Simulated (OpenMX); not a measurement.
# TiRh (Pm-3m) in OpenMX: reference runs

How does TiRh come out in PBE? The cell is run as given and disturbed.

Program: OpenMX 3.8.5. These are calculated values, not measurements. Logs are shortened: lines on timing, memory, paths and dates and some standing lists are left out, and cuts for length are marked.

### 1 The structure

The structure is cubic, space group Pm-3m (No. 221). The conventional cell has a = 3.115 Å, b = 3.115 Å, c = 3.115 Å, α = 90.00°, β = 90.00°, γ = 90.00°. Rh (site symmetry m-3m) has 8 Ti at 2.70 Å as nearest neighbours. Around Ti (site symmetry m-3m) lie 8 Rh at 2.70 Å.

The cell comes from a database or a generator and needn't be the stable form of this composition.

### 2 Single point, PBE

Input file TiRh.dat:

```
System.CurrrentDirectory             ./
System.Name                          TiRh
DATA.PATH                            ./DFT_DATA13
level.of.stdout                      1
level.of.fileout                     0
Species.Number                       2
<Definition.of.Atomic.Species
  Rh  Rh7.0-s3p2d2           Rh_PBE13
  Ti  Ti7.0-s3p2d2           Ti_PBE13
Definition.of.Atomic.Species>

Atoms.Number                         2
Atoms.SpeciesAndCoordinates.Unit     FRAC
<Atoms.SpeciesAndCoordinates
    1  Rh    0.0000000000    0.0000000000    0.0000000000   7.500  7.500
    2  Ti    0.5000000000    0.5000000000    0.5000000000   6.000  6.000
Atoms.SpeciesAndCoordinates>

Atoms.UnitVectors.Unit               Ang
<Atoms.UnitVectors
     3.1152020000    0.0000000000    0.0000000000
     0.0000000000    3.1152020000    0.0000000000
     0.0000000000    0.0000000000    3.1152020000
Atoms.UnitVectors>

scf.XcType                           GGA-PBE
scf.SpinPolarization                 off
scf.ElectronicTemperature            580.226
scf.energycutoff                     400.0
scf.maxIter                          100
scf.EigenvalueSolver                 band
scf.Kgrid                            9 9 9
scf.Mixing.Type                      rmm-diisk
scf.Init.Mixing.Weight               0.05
scf.Min.Mixing.Weight                0.001
scf.Max.Mixing.Weight                0.3
scf.Mixing.History                   25
scf.Mixing.StartPulay                8
scf.criterion                        1.0e-8
scf.stress.tensor                    on
MD.Type                              nomd
```

Potentials or basis: OpenMX 2013 PBE set, Rh7.0-s3p2d2, Ti7.0-s3p2d2, grid cutoff 400 Ry.

Launch:

```sh
$ openmx TiRh.dat -nt 1 > TiRh.std
```

TiRh.out:

```text
Required cutoff energy (Ryd) for 3D-grids = 400.0000
      Used cutoff energy (Ryd) for 3D-grids = 369.0920, 369.0920, 369.0920
  Num. of grids of a-, b-, and c-axes = 36, 36, 36

  Num.Grid1.    36
  Num.Grid2.    36
  Num.Grid3.    36

  Cell_Volume =    204.011733605918 (Bohr^3)
  GridVol     =      0.004372679475 (Bohr^3)
  Cell vectors (bohr) of the grid cell (gtv)
    gtv_a =  0.163524393863,  0.000000000000,  0.000000000000
    gtv_b =  0.000000000000,  0.163524393863,  0.000000000000
    gtv_c =  0.000000000000,  0.000000000000,  0.163524393863
    |gtv_a| =  0.163524393863
    |gtv_b| =  0.163524393863
    |gtv_c| =  0.163524393863

***********************************************************

***********************************************************
                  SCF history at MD= 1
***********************************************************

   SCF=   1  NormRD=  1.000000000000  Uele= -28.110732424208
   SCF=   2  NormRD=  1.153028879508  Uele= -28.230004850782
   SCF=   3  NormRD=  1.074203452855  Uele= -28.269737538543
   SCF=   4  NormRD=  0.697683742067  Uele= -28.554988999836
   SCF=   5  NormRD=  0.443394313571  Uele= -28.837184887003
   SCF=   6  NormRD=  0.412707625081  Uele= -29.019103843578
   SCF=   7  NormRD=  0.708491239142  Uele= -29.027105294585
   SCF=   8  NormRD=  0.209634962281  Uele= -29.054758499617
   SCF=   9  NormRD=  0.094718572167  Uele= -29.100215093681
   SCF=  10  NormRD=  0.018894019890  Uele= -29.096009675025
   SCF=  11  NormRD=  0.001785879786  Uele= -29.103021593237
   SCF=  12  NormRD=  0.000198699136  Uele= -29.102921943338
   SCF=  13  NormRD=  0.000019676463  Uele= -29.102950504228
   SCF=  14  NormRD=  0.000001087363  Uele= -29.102944676998
   SCF=  15  NormRD=  0.000000195351  Uele= -29.102944639526
   SCF=  16  NormRD=  0.000000109104  Uele= -29.102944631244

***********************************************************
        Total energy (Hartree) at MD = 1
***********************************************************

  Uele.        -29.102944631244

  Ukin.         59.525633370883
  UH0.       -2206.977998981919
  UH1.           0.013471028918
  Una.         -65.954325094884
  Unl.           1.195209388355
  Uxc0.        -11.012812085805
  Uxc1.        -11.012812085805
  Ucore.      2090.827017375531
  Uhub.          0.000000000000
  Ucs.           0.000000000000
  Uzs.           0.000000000000
  Uzo.           0.000000000000
  Uef.           0.000000000000
  UvdW           0.000000000000
  Utot.       -143.396617084726
[... 122 lines left out ...]
      2   Ti      5.860720441  5.860720441  11.721440882   0.000000000

 Sum of MulP: up   =    13.50000 down          =    13.50000
              total=    27.00000 ideal(neutral)=    27.00000

  Decomposed Mulliken populations

    1   Rh          Up spin      Down spin     Sum           Diff
            multiple
  s           0    0.390078704  0.390078704   0.780157407   0.000000000
   sum over m      0.390078704  0.390078704   0.780157407   0.000000000
  s           1    0.010407988  0.010407988   0.020815976   0.000000000
   sum over m      0.010407988  0.010407988   0.020815976   0.000000000
  s           2    0.008702804  0.008702804   0.017405608   0.000000000
   sum over m      0.008702804  0.008702804   0.017405608   0.000000000
   sum over m+mul  0.409189496  0.409189496   0.818378992   0.000000000
  px          0    0.997780876  0.997780876   1.995561752   0.000000000
  py          0    0.997780872  0.997780872   1.995561744   0.000000000
  pz          0    0.997780858  0.997780858   1.995561716   0.000000000
   sum over m      2.993342606  2.993342606   5.986685212   0.000000000
  px          1    0.076286276  0.076286276   0.152572553   0.000000000
  py          1    0.076286642  0.076286642   0.152573285   0.000000000
  pz          1    0.076286602  0.076286602   0.152573204   0.000000000
   sum over m      0.228859520  0.228859520   0.457719041   0.000000000
   sum over m+mul  3.222202127  3.222202127   6.444404253   0.000000000
  d3z^2-r^2   0    0.764998795  0.764998795   1.529997591   0.000000000
  dx^2-y^2    0    0.764998778  0.764998778   1.529997555   0.000000000
  dxy         0    0.828081565  0.828081565   1.656163131   0.000000000
  dxz         0    0.828081546  0.828081546   1.656163093   0.000000000
  dyz         0    0.828081556  0.828081556   1.656163112   0.000000000
   sum over m      4.014242241  4.014242241   8.028484482   0.000000000
  d3z^2-r^2   1   -0.006158959 -0.006158959  -0.012317918   0.000000000
  dx^2-y^2    1   -0.006158965 -0.006158965  -0.012317929   0.000000000
  dxy         1    0.001987888  0.001987888   0.003975775   0.000000000
  dxz         1    0.001987902  0.001987902   0.003975805   0.000000000
  dyz         1    0.001987829  0.001987829   0.003975659   0.000000000
   sum over m     -0.006354305 -0.006354305  -0.012708609   0.000000000
   sum over m+mul  4.007887936  4.007887936   8.015775873   0.000000000

    2   Ti          Up spin      Down spin     Sum           Diff
            multiple
  s           0    1.002915978  1.002915978   2.005831956   0.000000000
   sum over m      1.002915978  1.002915978   2.005831956   0.000000000
  s           1    0.297138366  0.297138366   0.594276732   0.000000000
   sum over m      0.297138366  0.297138366   0.594276732   0.000000000
  s           2    0.005921547  0.005921547   0.011843094   0.000000000
   sum over m      0.005921547  0.005921547   0.011843094   0.000000000
   sum over m+mul  1.305975891  1.305975891   2.611951782   0.000000000
  px          0    0.985037021  0.985037021   1.970074042   0.000000000
  py          0    0.985037074  0.985037074   1.970074148   0.000000000
  pz          0    0.985037096  0.985037096   1.970074191   0.000000000
   sum over m      2.955111191  2.955111191   5.910222381   0.000000000
  px          1    0.109161186  0.109161186   0.218322372   0.000000000
  py          1    0.109161419  0.109161419   0.218322838   0.000000000
  pz          1    0.109161408  0.109161408   0.218322815   0.000000000
   sum over m      0.327484012  0.327484012   0.654968024   0.000000000
   sum over m+mul  3.282595203  3.282595203   6.565190406   0.000000000
  d3z^2-r^2   0    0.227552143  0.227552143   0.455104286   0.000000000
  dx^2-y^2    0    0.227552168  0.227552168   0.455104336   0.000000000
  dxy         0    0.290264502  0.290264502   0.580529004   0.000000000
  dxz         0    0.290264472  0.290264472   0.580528944   0.000000000
  dyz         0    0.290265080  0.290265080   0.580530160   0.000000000
   sum over m      1.325898365  1.325898365   2.651796730   0.000000000
  d3z^2-r^2   1   -0.005570266 -0.005570266  -0.011140532   0.000000000
  dx^2-y^2    1   -0.005570247 -0.005570247  -0.011140494   0.000000000
  dxy         1   -0.014202795 -0.014202795  -0.028405589   0.000000000
  dxz         1   -0.014202796 -0.014202796  -0.028405592   0.000000000
  dyz         1   -0.014202914 -0.014202914  -0.028405829   0.000000000
   sum over m     -0.053749018 -0.053749018  -0.107498036   0.000000000
   sum over m+mul  1.272149347  1.272149347   2.544298695   0.000000000

***********************************************************
       xyz-coordinates (Ang) and forces (Hartree/Bohr)
***********************************************************

<coordinates.forces
  2
    1    Rh     0.00000   0.00000   0.00000  -0.000000000109 -0.000000000000  0.000000000000
    2    Ti     1.55760   1.55760   1.55760   0.000000000110  0.000000000000 -0.000000000000
coordinates.forces>

***********************************************************
       Fractional coordinates of the final structure
***********************************************************

     1     Rh     0.00000000000000   0.00000000000000   0.00000000000000
     2     Ti     0.50000000000000   0.50000000000000   0.50000000000000
```

Wall time 2 min (1 thread of Arm Neoverse V1, shared host); peak memory 0.65 GiB.

What came out:

- Free energy: -3902.0500 eV
- Pressure: 1.1 GPa
- Band gap on the k mesh: none (metal or under the smearing width)
- Mulliken charges: Rh -0.28; Ti +0.28 e

Caveat: Mulliken charges move with the basis; the basis of atomic orbitals isn't converged, which shifts pressures, moduli and gaps.

### 3 Single point, PBE (atoms moved at random, drawn with an rms of 0.05 Å)

TiRh.dat: that of step 2 with these lines changed.

```diff
@@ -14,4 +14,4 @@
 <Atoms.SpeciesAndCoordinates
-    1  Rh    0.0000000000    0.0000000000    0.0000000000   7.500  7.500
-    2  Ti    0.5000000000    0.5000000000    0.5000000000   6.000  6.000
+    1  Rh   -0.0093810000    0.0090520000    0.0154530000   7.500  7.500
+    2  Ti    0.5074960000    0.4973840000    0.4860700000   6.000  6.000
 Atoms.SpeciesAndCoordinates>
```

Potentials or basis: OpenMX 2013 PBE set, Rh7.0-s3p2d2, Ti7.0-s3p2d2, grid cutoff 400 Ry.

Launch:

```sh
$ openmx TiRh.dat -nt 1 > TiRh.std
```

TiRh.out:

```text
Required cutoff energy (Ryd) for 3D-grids = 400.0000
      Used cutoff energy (Ryd) for 3D-grids = 369.0920, 369.0920, 369.0920
  Num. of grids of a-, b-, and c-axes = 36, 36, 36

  Num.Grid1.    36
  Num.Grid2.    36
  Num.Grid3.    36

  Cell_Volume =    204.011733605918 (Bohr^3)
  GridVol     =      0.004372679475 (Bohr^3)
  Cell vectors (bohr) of the grid cell (gtv)
    gtv_a =  0.163524393863,  0.000000000000,  0.000000000000
    gtv_b =  0.000000000000,  0.163524393863,  0.000000000000
    gtv_c =  0.000000000000,  0.000000000000,  0.163524393863
    |gtv_a| =  0.163524393863
    |gtv_b| =  0.163524393863
    |gtv_c| =  0.163524393863

***********************************************************

***********************************************************
                  SCF history at MD= 1
***********************************************************

   SCF=   1  NormRD=  1.000000000000  Uele= -28.124312425739
   SCF=   2  NormRD=  1.152017809429  Uele= -28.242354023590
   SCF=   3  NormRD=  1.071831758044  Uele= -28.281630041095
   SCF=   4  NormRD=  0.700591079506  Uele= -28.558646736685
   SCF=   5  NormRD=  0.450263521906  Uele= -28.837094982527
[... 197 lines left out ...]
            multiple
  s           0    1.002808316  1.002808316   2.005616632   0.000000000
   sum over m      1.002808316  1.002808316   2.005616632   0.000000000
  s           1    0.296623239  0.296623239   0.593246478   0.000000000
   sum over m      0.296623239  0.296623239   0.593246478   0.000000000
  s           2    0.005988446  0.005988446   0.011976892   0.000000000
   sum over m      0.005988446  0.005988446   0.011976892   0.000000000
   sum over m+mul  1.305420001  1.305420001   2.610840002   0.000000000
  px          0    0.985299568  0.985299568   1.970599136   0.000000000
  py          0    0.985316414  0.985316414   1.970632827   0.000000000
  pz          0    0.985319079  0.985319079   1.970638158   0.000000000
   sum over m      2.955935061  2.955935061   5.911870122   0.000000000
  px          1    0.108353652  0.108353652   0.216707304   0.000000000
  py          1    0.108088516  0.108088516   0.216177033   0.000000000
  pz          1    0.109333855  0.109333855   0.218667709   0.000000000
   sum over m      0.325776023  0.325776023   0.651552046   0.000000000
   sum over m+mul  3.281711084  3.281711084   6.563422168   0.000000000
  d3z^2-r^2   0    0.226896097  0.226896097   0.453792194   0.000000000
  dx^2-y^2    0    0.226212065  0.226212065   0.452424130   0.000000000
  dxy         0    0.294598639  0.294598639   0.589197278   0.000000000
  dxz         0    0.290202963  0.290202963   0.580405925   0.000000000
  dyz         0    0.291058029  0.291058029   0.582116058   0.000000000
   sum over m      1.328967792  1.328967792   2.657935585   0.000000000
  d3z^2-r^2   1   -0.005671074 -0.005671074  -0.011342148   0.000000000
  dx^2-y^2    1   -0.005572797 -0.005572797  -0.011145594   0.000000000
  dxy         1   -0.014034662 -0.014034662  -0.028069323   0.000000000
  dxz         1   -0.013710825 -0.013710825  -0.027421649   0.000000000
  dyz         1   -0.013776564 -0.013776564  -0.027553127   0.000000000
   sum over m     -0.052765921 -0.052765921  -0.105531841   0.000000000
   sum over m+mul  1.276201872  1.276201872   2.552403744   0.000000000

***********************************************************
       xyz-coordinates (Ang) and forces (Hartree/Bohr)
***********************************************************

<coordinates.forces
  2
    1    Rh     3.08598   0.02820   0.04814   0.004813278130 -0.003341118163 -0.008184650736
    2    Ti     1.58095   1.54945   1.51421  -0.004825930041  0.003398335204  0.008213597410
coordinates.forces>

***********************************************************
       Fractional coordinates of the final structure
***********************************************************

     1     Rh     0.99061900000000   0.00905200000000   0.01545300000000
     2     Ti     0.50749600000000   0.49738400000000   0.48607000000000
```

It took 2.1 min on 1 thread of Arm Neoverse V1, shared host; peak memory 0.65 GiB.

What came out:

* Free energy: -3902.0209 eV
* Pressure: 1.7 GPa
* Largest force: 0.520 eV/Å
* Band gap on the k mesh: none (metal or under the smearing width)
* Mulliken charges: Rh -0.27; Ti +0.27 e

Forces on the atoms (eV/Å):
```
Rh   0.248 -0.172 -0.421
Ti  -0.248  0.175  0.422
```

Levels at points of the mesh, in eV from the Fermi level:
```
           k point  band 9  band 10  band 11  band 12  band 13  band 14  band 15  band 16  band 17  band 18
(0.00, 0.00, 0.00)   -5.19    -5.16    -2.42    -2.36    -2.36     0.68     0.73     2.29     2.29     2.36
```

Caveat: Mulliken charges move with the basis; the basis of atomic orbitals isn't converged, which shifts pressures, moduli and gaps.
